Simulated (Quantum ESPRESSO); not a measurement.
# CaC2 (I4/mmm) in Quantum ESPRESSO: notebook, part 2 of 2

Quantum ESPRESSO 7.5. The steps go on from the part before.

## (4) Band structure, r2SCAN

pw.in reads:

```
&CONTROL
  calculation = 'scf'
  prefix = 'pwscf'
  outdir = './tmp'
  pseudo_dir = './pseudo'
  tprnfor = .true.
  tstress = .true.
  disk_io = 'low'
/
&SYSTEM
  ibrav = 0
  celldm(1) = 8
  nat = 3
  ntyp = 2
  ecutwfc = 88
  nbnd = 15
  input_dft = 'r2scan'
  occupations = 'smearing'
  smearing = 'fd'
  degauss = 0.00367493
  nosym = .true.
/
&ELECTRONS
  conv_thr = 1d-08
  electron_maxstep = 120
  mixing_beta = 0.5
/
ATOMIC_SPECIES
Ca    40.0780 Ca_ONCV_PBE-1.2.upf
C     12.0110 C_ONCV_PBE-1.2.upf
CELL_PARAMETERS alat
 -0.4569118245142   0.4569118245142   0.7563891586138
  0.4569118245142  -0.4569118245142   0.7563891586138
  0.4569118245142   0.4569118245142  -0.7563891586138
ATOMIC_POSITIONS crystal
Ca     0.0000000000    0.0000000000    0.0000000000
C      0.4021072800    0.4021072800    0.0000000000
C      0.5978927200    0.5978927200    0.0000000000
K_POINTS automatic
8 8 8 0 0 0
```

bands.in reads:

```
&CONTROL
  calculation = 'bands'
  prefix = 'pwscf'
  outdir = './tmp'
  pseudo_dir = './pseudo'
  disk_io = 'low'
  verbosity = 'high'
/
&SYSTEM
  ibrav = 0
  celldm(1) = 8
  nat = 3
  ntyp = 2
  ecutwfc = 88
  nbnd = 15
  input_dft = 'r2scan'
  occupations = 'smearing'
  smearing = 'fd'
  degauss = 0.00367493
  nosym = .true.
/
&ELECTRONS
  conv_thr = 1d-08
  electron_maxstep = 120
  mixing_beta = 0.5
  diago_full_acc = .true.
  startingwfc = 'random'
/
ATOMIC_SPECIES
Ca    40.0780 Ca_ONCV_PBE-1.2.upf
C     12.0110 C_ONCV_PBE-1.2.upf
CELL_PARAMETERS alat
 -0.4569118245142   0.4569118245142   0.7563891586138
  0.4569118245142  -0.4569118245142   0.7563891586138
  0.4569118245142   0.4569118245142  -0.7563891586138
ATOMIC_POSITIONS crystal
Ca     0.0000000000    0.0000000000    0.0000000000
C      0.4021072800    0.4021072800    0.0000000000
C      0.5978927200    0.5978927200    0.0000000000
K_POINTS crystal
60
 0.0000000000  0.0000000000  0.0000000000 1
 0.0625000000 -0.0625000000  0.0000000000 1
 0.1250000000 -0.1250000000  0.0000000000 1
 0.1875000000 -0.1875000000  0.0000000000 1
 0.2500000000 -0.2500000000  0.0000000000 1
 0.3125000000 -0.3125000000  0.0000000000 1
 0.3750000000 -0.3750000000  0.0000000000 1
 0.4375000000 -0.4375000000  0.0000000000 1
 0.5000000000 -0.5000000000  0.0000000000 1
 0.5000000000 -0.5000000000  0.0912250715 1
 0.5000000000 -0.5000000000  0.1824501431 1
 0.4470750238 -0.4470750238  0.2353751192 1
 0.3941500477 -0.3941500477  0.2883000954 1
 0.3412250715 -0.3412250715  0.3412250715 1
 0.2985719376 -0.2985719376  0.2985719376 1
 0.2559188036 -0.2559188036  0.2559188036 1
 0.2132656697 -0.2132656697  0.2132656697 1
 0.1706125358 -0.1706125358  0.1706125358 1
 0.1279594018 -0.1279594018  0.1279594018 1
 0.0853062679 -0.0853062679  0.0853062679 1
 0.0426531339 -0.0426531339  0.0426531339 1
 0.0000000000  0.0000000000  0.0000000000 1
 0.0714285714  0.0714285714 -0.0714285714 1
 0.1428571429  0.1428571429 -0.1428571429 1
 0.2142857143  0.2142857143 -0.2142857143 1
 0.2857142857  0.2857142857 -0.2857142857 1
 0.3571428571  0.3571428571 -0.3571428571 1
 0.4285714286  0.4285714286 -0.4285714286 1
 0.5000000000  0.5000000000 -0.5000000000 1
 0.5529249762  0.4470750238 -0.4470750238 1
 0.6058499523  0.3941500477 -0.3941500477 1
 0.6587749285  0.3412250715 -0.3412250715 1
 0.6190811964  0.2559188036 -0.2559188036 1
 0.5793874642  0.1706125358 -0.1706125358 1
 0.5396937321  0.0853062679 -0.0853062679 1
 0.5000000000  0.0000000000  0.0000000000 1
 0.5357142857 -0.0357142857 -0.0357142857 1
 0.5714285714 -0.0714285714 -0.0714285714 1
 0.6071428571 -0.1071428571 -0.1071428571 1
 0.6428571429 -0.1428571429 -0.1428571429 1
 0.6785714286 -0.1785714286 -0.1785714286 1
 0.7142857143 -0.2142857143 -0.2142857143 1
 0.7500000000 -0.2500000000 -0.2500000000 1
 0.7635099714 -0.1635099714 -0.3000000000 1
 0.7770199428 -0.0770199428 -0.3500000000 1
 0.7905299142  0.0094700858 -0.4000000000 1
 0.8040398855  0.0959601145 -0.4500000000 1
 0.8175498569  0.1824501431 -0.5000000000 1
 0.7721855917  0.2278144083 -0.5000000000 1
 0.7268213264  0.2731786736 -0.5000000000 1
 0.6814570611  0.3185429389 -0.5000000000 1
 0.6360927958  0.3639072042 -0.5000000000 1
 0.5907285306  0.4092714694 -0.5000000000 1
 0.5453642653  0.4546357347 -0.5000000000 1
 0.5000000000  0.5000000000 -0.5000000000 1
 0.5000000000 -0.5000000000  0.0000000000 1
 0.5625000000 -0.4375000000 -0.0625000000 1
 0.6250000000 -0.3750000000 -0.1250000000 1
 0.6875000000 -0.3125000000 -0.1875000000 1
 0.7500000000 -0.2500000000 -0.2500000000 1
```

Potentials or basis: SG15 PBE 1.2.

Command:

```sh
> OMP_NUM_THREADS=1 mpirun -n 2 pw.x -nk 2 -in pw.in > pw.out
> OMP_NUM_THREADS=1 mpirun -n 2 pw.x -nk 2 -in bands.in > bands.out
```

Wall time 4.9 min (2 MPI ranks of AMD EPYC 9R45 (Zen 5), shared host); peak memory 0.48 GiB.

The run converged. Its results:

| Quantity | Value |
| --- | --- |
| Free energy | -1314.4651 eV |
| Pressure | -0.6 GPa |
| Largest force | 0.239 eV/Å |
| Band gap on the k mesh | 1.71 eV, indirect (least direct gap 2.77 eV) |
| Band gap along the path | 1.71 eV, indirect (least direct gap 2.77 eV) |

Forces on the atoms (eV/Å):
```
Ca   0.000  0.000  0.000
C    0.000  0.000  0.239
C    0.000  0.000 -0.239
```

Stress tensor (GPa, compression positive):
```
-0.10  0.00  0.00
 0.00 -0.10  0.00
 0.00  0.00 -1.48
```

Levels at the corners of the path, in eV from the valence-band top:
| point | band 5 | band 6 | band 7 | band 8 | band 9 | band 10 | band 11 | band 12 | band 13 | band 14 |
| --- | --- | --- | --- | --- | --- | --- | --- | --- | --- | --- |
| Γ | -13.72 | -2.68 | -2.61 | -0.83 | -0.83 | 3.73 | 3.73 | 5.07 | 5.94 | 6.76 |
| X | -13.40 | -3.42 | -2.65 | -1.46 | -1.06 | 1.71 | 6.53 | 7.34 | 8.08 | 8.46 |
| Y | -13.33 | -4.02 | -2.41 | -2.03 | -0.63 | 3.34 | 6.79 | 6.94 | 7.58 | 8.77 |
| S | -13.31 | -4.43 | -2.63 | -1.68 | -0.39 | 5.67 | 6.02 | 6.85 | 7.69 | 8.03 |
| Γ | -13.72 | -2.68 | -2.61 | -0.83 | -0.83 | 3.73 | 3.73 | 5.07 | 5.94 | 6.76 |
| Z | -13.45 | -4.86 | -1.49 | -1.49 | 0.00 | 3.89 | 6.69 | 7.19 | 7.50 | 7.50 |
| S1 | -13.31 | -4.43 | -2.63 | -1.68 | -0.39 | 5.67 | 6.02 | 6.85 | 7.69 | 8.03 |
| N | -13.27 | -4.50 | -2.34 | -1.68 | -0.83 | 5.34 | 6.49 | 6.91 | 7.15 | 7.23 |
| P | -13.38 | -3.83 | -2.22 | -2.22 | -0.43 | 3.84 | 3.84 | 7.60 | 8.08 | 8.13 |
| Y1 | -13.33 | -4.02 | -2.41 | -2.03 | -0.63 | 3.34 | 6.79 | 6.94 | 7.58 | 8.77 |
| Z | -13.45 | -4.86 | -1.49 | -1.49 | 0.00 | 3.89 | 6.69 | 7.19 | 7.50 | 7.50 |
| X | -13.40 | -3.42 | -2.65 | -1.46 | -1.06 | 1.71 | 6.53 | 7.34 | 8.08 | 8.46 |
| P | -13.38 | -3.83 | -2.22 | -2.22 | -0.43 | 3.84 | 3.84 | 7.60 | 8.08 | 8.13 |

Caveat: the potentials were made for another functional, which shifts forces and pressure. r2SCAN opens gaps a little over a GGA but as a rule still falls short of measured ones.

## (5) Overview

```csv
level,potentials or basis,k mesh,cutoff (eV),form of the LDA correlation,SCF threshold,symmetry,gap on the mesh (eV),pressure (GPa),largest force (eV/Å)
LDA,GBRV 1.5 LDA,10 × 10 × 10,612,PZ81,6e-10 Ry,-,1.19,-4.3,0.25
PBEsol,GBRV 1.5 PBEsol,10 × 10 × 10,612,-,6e-10 Ry,-,1.20,-1.1,0.86
r2SCAN,SG15 PBE 1.2,8 × 8 × 8,1197,-,1e-08 Ry,off,1.71,-0.6,0.24
```

Alike in all rows: task band structure; no spin polarisation; cell as given; smearing fermi-dirac 0.05 eV.

Caveats: the potentials were made for another functional, which shifts forces and pressure (some runs).

Total energies depend on the potentials used, so only differences within one code and one set of settings carry meaning.
